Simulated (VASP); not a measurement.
## Sn2Ir under changes of volume

One of the cells (21.641 Å³/atom); the others are scaled copies at fixed shape and fractional positions:

```xyz
3
Lattice="0.0000 3.1900 3.1900 3.1900 0.0000 3.1900 3.1900 3.1900 0.0000" Properties=species:S:1:pos:R:3 pbc="T T T"
Ir    0.0000    0.0000    0.0000
Sn    4.7850    4.7850    4.7850
Sn    1.5950    1.5950    1.5950
```

- Program: VASP 6.6.1
- Functional: PBEsol
- Potentials or basis: VASP PAW PBE potentials, release 64 (Ir, Sn_d)
- Cutoff: 520 eV
- k mesh: 7 × 7 × 7
- Occupations: fermi-dirac, width 0.05 eV
- Spin: no spin polarisation

```tsv
volume (Å³/atom)	energy over the lowest point (meV/atom)	pressure (GPa)
19.944	34.99	9.9
20.368	13.53	6.2
20.792	?	?
21.641	0.00	-2.2
22.065	8.68	-4.3
22.490	22.38	-6.1
```

What does the run at 20.792 Å³/atom give?

Energy over the lowest point 1.32 meV/atom; pressure 3.0 GPa.

Worked out: A Birch-Murnaghan fit of order 3 (a polynomial in V^(-2/3)) to the other rows has its minimum at 21.25 Å³/atom with B0 = V·E''(V) = 129 GPa and B' = 6.7. It gives 1.38 meV/atom at 20.792 Å³/atom, against the run's 1.32, and -dE/dV = 3.0 GPa, against 3.0.

Energies are extrapolated to zero smearing.

Caveats: the PAW data sets were made with another functional, which shifts forces and pressure a little.

Run times: 5 timed runs behind this (PBEsol equation of state; inputs of 3 atoms) needed 31 to 39 s of wall time each (median 32 s), on one MPI rank of Intel Xeon Platinum 8259CL (Skylake/Cascade Lake). Launch command: `mpirun -np 1 vasp_std > vasp.out`. The hosts were shared with other jobs, which can slow a run.
